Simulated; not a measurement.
# SnS: clamped-ion strain scan

Computed with DFT PBEsol, scalar-relativistic, plane waves, PAW. Settings: plane waves to 420 eV, k-mesh 8×8×8 (Γ-centred), Gaussian smearing 0.05 eV. No spin polarisation. Energies are free energies at this smearing, counted from the undisturbed cell; pressure is positive in compression.

Zero of the scan (as given, not relaxed at this level; it stands at -4.3 GPa; this form isn't the usual structure):

```yaml
crystal:
  lattice:
    - [2.07400, -5.74000, 0.00000]
    - [2.07400, 5.74000, 0.00000]
    - [0.00000, 0.00000, 4.17700]
  atoms:
    - { symbol: Sn, position: [0.88000, 0.12000, 0.25000] }
    - { symbol: Sn, position: [0.12000, 0.88000, 0.75000] }
    - { symbol: S, position: [0.65100, 0.34900, 0.25000] }
    - { symbol: S, position: [0.34900, 0.65100, 0.75000] }
```

The cell is strained by ε times the Voigt pattern (0, 0, 0, 0, 1, 0) (xx, yy, zz, yz, xz, xy; engineering shear) with fractional coordinates fixed.

```
      ε  ΔE (meV/atom) stress summed along the pattern (GPa, tension positive) pressure (GPa) gap on the mesh (eV)
-0.1000           31.3                                                    -4.28               ?                     ?
-0.0500            7.7                                                    -2.10            -4.1                  0.66
 0.0000            0.0                                                     0.00            -4.3                  0.69
 0.0125            0.5                                                     0.52            -4.3                  0.69
 0.0250            1.9                                                     1.05            -4.2                  0.68
 0.0375              ?                                                     1.57               ?                  0.67
 0.0625           12.0                                                     2.64            -3.9                  0.64
 0.0750           17.4                                                     3.18            -3.7                  0.61
 0.0875           23.8                                                     3.73            -3.5                  0.58
```

By symmetry 0.1000 repeats -0.1000, -0.0750 repeats 0.0750, 0.0500 repeats -0.0500, -0.0250 repeats 0.0250 in energy; the slope of the energy along the path changes sign there.

Problem. Give the withheld values.

Solution. pressure (GPa) at ε = -0.1000: -3.3; gap on the mesh (eV) at ε = -0.1000: 0.55; ΔE (meV/atom) at ε = 0.0375: 4.3; pressure (GPa) at ε = 0.0375: -4.2.

Cost: 9 runs of about 5.6 core-minutes in all, on Intel Xeon Processor @ 2.50GHz (Skylake/Cascade Lake) (shared hosts).